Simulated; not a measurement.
The system is La2O3.

```
CELL_PARAMETERS angstrom
3.93078 0.00000 0.00000
-1.96539 3.40415 0.00000
0.00000 0.00000 6.11195
ATOMIC_POSITIONS crystal
La 0.33333 0.66667 0.24624
La 0.66667 0.33333 0.75376
O 0.00000 0.00000 0.00000
O 0.33333 0.66667 0.64589
O 0.66667 0.33333 0.35411
```

The cell is a database's computed one.

Base run:

```yaml
Program: an electronic-structure code
Functional: r2SCAN
Potentials_or_basis: all-electron LAPW, scalar-relativistic
Cutoff: 259 eV
Density_cutoff: 1035 eV
Basis_error_allowed: 0.002 eV/atom
k_mesh: 8 × 8 × 5
Occupations: fermi-dirac, width 0.05 eV
Spin: no spin polarisation
```

Its results: band gap on the k mesh 4.30 eV, indirect (least direct gap 4.45 eV); pressure 0.6 GPa; largest force 0.043 eV/Å.

Problem. The run is repeated on the same cell with these changes: functional from r2SCAN to PBE. What comes out?

Solution. Band gap on the k mesh 3.88 eV, indirect (least direct gap 4.06 eV); pressure 1.9 GPa; largest force 0.016 eV/Å.

r2SCAN gives the wider gap, since meta-GGAs in the generalised Kohn-Sham scheme recover part of the derivative discontinuity.

Caveats: spin-orbit coupling is left out, which moves the levels of the heavy elements.

A k mesh can miss the band edges.

Not every run made on this cell is shown here.

Of two timed runs behind this (inputs of 5 atoms), the shorter needed 13 s of wall time and the longer 26 s, on 4 threads of AMD EPYC 7R13 (Zen 3) or AMD EPYC 7R43 (Zen 3). Among them: r2SCAN band structure, 26 s. The hosts were shared, so the times are rough. The program was a development build.
